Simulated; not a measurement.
**Energy landscape near a BiAu structure**

These are results of DFT PBE, scalar-relativistic, plane waves, PAW, not measurements.

Plane waves to 420 eV, a k mesh through Γ of 14×14×8 on the computed 2-atom cell and Gaussian smearing (0.10 eV); no spin polarisation.

Reference cell:

```yaml
crystal:
  lattice:
    - [2.22316, -2.20095, 0.00000]
    - [2.22316, 2.20095, 0.00000]
    - [-0.16568, 0.00000, 5.70356]
  atoms:
    - { symbol: Bi, position: [0.00000, 0.00000, 0.50000] }
    - { symbol: Au, position: [0.00000, 0.00000, 0.00000] }
```

Each variant moves atoms of this cell by the vectors given, if any (Å), and then applies a symmetric strain (tensor components, Cartesian axes). The reference cell isn't relaxed at this level. Energies are per atom at zero smearing, counted from the lowest variant. Pressure is positive in compression.

1. no strain; moves: Bi1 (0.058, 0.047, 0.050)
2. strain (xx yy zz yz xz xy, %) -1.75 -5.17 -4.34 1.36 -1.40 1.38
3. strain (xx yy zz yz xz xy, %) 4.15 2.67 6.42 0.00 -0.03 0.00

(1) Order the variants by energy, lowest first.

(2) Order them by pressure, highest first.

Spin–orbit coupling is left out, which can shift energies with elements as heavy as these.

## Answers

(1) 1 (0.0 meV/atom), 2 (83.4 meV/atom), 3 (84.1 meV/atom). Neighbours within 1 meV/atom are level.

(2) 2 (9.48 GPa), 1 (0.24 GPa), 3 (-5.49 GPa).

Run times: 3 timed runs behind this (PBE single point; inputs of 2 atoms) needed 16 to 43 s of wall time each, on one thread (processor not recorded). Launch command: `dft run input.yaml --threads 1 --pin off --max-ram 1331MiB --backend cpu --events-out ev --progress --plain --runs-dir out`. The program was a development build.
